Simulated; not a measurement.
# Clamped-ion strain scan in AlAgS$_{2}$

The calculation used DFT LDA, scalar-relativistic, plane waves, PAW. Settings: plane waves to 420 eV, k-mesh 9×9×4 (Γ-centred), Gaussian smearing 0.05 eV. No spin polarisation. Energies are free energies at this smearing, counted from the undisturbed cell; pressure is positive in compression.

Reference structure (as given, not relaxed at this level; it stands at -2.9 GPa, and it needn't be the usual structure):

```
Al Ag S
1.0
     3.50000    0.00000    0.00000
    -1.75000    3.03109    0.00000
     0.00000    0.00000    6.84000
Al Ag S
1 1 2
Direct
  0.00000 0.00000 0.00000
  0.33333 0.66667 0.54500
  0.33333 0.66667 0.18600
  0.66667 0.33333 0.81400
```

The cell is strained by ε times the Voigt pattern (0, 0, 1, 0, 0, 0) (xx, yy, zz, yz, xz, xy; engineering shear) with fractional coordinates fixed.

Over the sampled range (-0.0400 to 0.0400), is the undisturbed cell the lowest point?

No: the energy is lower at ε = -0.0200, -4.9 in ΔE (meV/atom).

Which end lies higher in energy, -0.0400 or +0.0400?

+0.0400: 34.1 against -0.2.

Does the gap on the k-mesh survive along the scan?

It is 1.62 eV at the start and stays between 1.07 and 1.95 eV.

The scan:

```csv
ε,ΔE (meV/atom)
-0.0400,-0.2
-0.0300,-3.8
-0.0200,-4.9
-0.0100,-3.6
0.0000,0.0
0.0100,5.7
0.0200,13.3
0.0300,22.8
0.0350,28.2
0.0400,34.1
```

Cost: 10 of the runs behind this (LDA single point; inputs of 4 atoms) took 9.6 to 10 s of wall time each (median 9.7 s), on one thread (processor not recorded). The program was a development build.
